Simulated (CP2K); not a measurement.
Runs of CP2K 2026.2 on YSi2. The structure is hexagonal, space group P6/mmm (No. 191). Conventional cell: a = 3.850 Å, b = 3.850 Å, c = 4.140 Å, α = 90.00°, β = 90.00°, γ = 120.00°. Y (site symmetry 6/mmm) is surrounded by 12 Si at 3.04 Å. Around Si (site symmetry -6m2) lie 3 Si at 2.22 Å. 

```csv
task,level,points a segment of the path (NPOINTS),bands added on the path,cutoff of the non-local correlation (Ry),gap on the mesh (eV),pressure (GPa)
single point,PW91,-,-,-,none,10.3
band structure,PBEsol,6,6,-,none,8.4
band structure,r2SCAN,6,6,-,none,10.3
single point,optB88-vdW,-,-,300,none,10.4
band structure,LDA,6,6,-,none,(a)
```

Alike in all rows: potentials or basis POTENTIAL_UZH Y GTH-PBE-q11, Si GTH-PBE-q4; TZVP-MOLOPT-PBE-GTH basis; no spin polarisation; cell as given; k mesh 8 × 8 × 7; smearing fermi-dirac 0.05 eV.

Task: Estimate the missing entries.

Result: (a) 7.3.

Caveats: the potentials were made for another functional, which shifts forces and pressure; the basis of atomic orbitals isn't converged, which shifts pressures, moduli and gaps.

A k mesh can miss the band edges, and the runs leave out spin-orbit coupling on Y.

A gap of «none» marks a metal or a gap under the smearing width.

Runs at the PBE level aren't shown here.

Wall time of the runs with 3 atoms in the input: LDA band structure, 71 s; PBEsol band structure, 82 s; PW91 single point, 93 s; optB88-vdW single point, 1.8 min; r2SCAN band structure, 3.5 min. They ran on one thread of Arm Neoverse V2. Launch command of the longest: `OMP_NUM_THREADS=1 cp2k.psmp -i ysi2_bands.inp -o ysi2_bands.out`. This isn't a like-for-like benchmark. The hosts were shared with other jobs.
